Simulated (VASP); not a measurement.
A run of VASP 6.6.1:

File INCAR:

```
PREC     = Accurate       # precision mode
ENCUT    = 520            # plane-wave cutoff, eV
EDIFF    = 1E-7           # SCF threshold, eV
ISMEAR   = -1             # smearing method
SIGMA    = 0.05           # smearing width, eV
LREAL    = False          # projectors in reciprocal space
LASPH    = True           # aspherical terms in the spheres
NELM     = 60             # most SCF steps
ALGO     = Normal         # electronic algorithm
ISIF     = 2              # what is computed and relaxed
LWAVE    = False          # write WAVECAR
LCHARG   = False          # write CHGCAR
GGA      = PE             # functional
NBANDS   = 26             # bands
```

Contents of KPOINTS:

```
regular mesh
0
Gamma
  7 7 4
```

File POSCAR:

```
InP
1.0
    4.1681106533      0.0000000000      0.0000000000
   -2.0840553266      3.6096897115      0.0000000000
    0.0000000000      0.0000000000      6.8399900700
In P
2 2
Direct
    0.3224180000      0.6639400000      0.0104460000
    0.6614940000      0.3226800000      0.5011920000
    0.3433090000      0.6647450000      0.3725540000
    0.6745280000      0.3454040000      0.8766760000
```

Potentials or basis: VASP PAW PBE potentials, release 64 (In_d, P).

Run with:

```console
$ cat potpaw_PBE.64/In_d/POTCAR potpaw_PBE.64/P/POTCAR > POTCAR
$ mpirun -np 1 vasp_std > vasp.out
```

Hardware: 1 thread of AMD EPYC 9R45 (Zen 5) (shared host).

**Question.** How long does it take, and how much memory?

**Answer.** Run time: 2.7 min on 1 thread of AMD EPYC 9R45 (Zen 5), on a shared host, peak memory 0.33 GiB. Counts: scf iterations 16, k points 99.
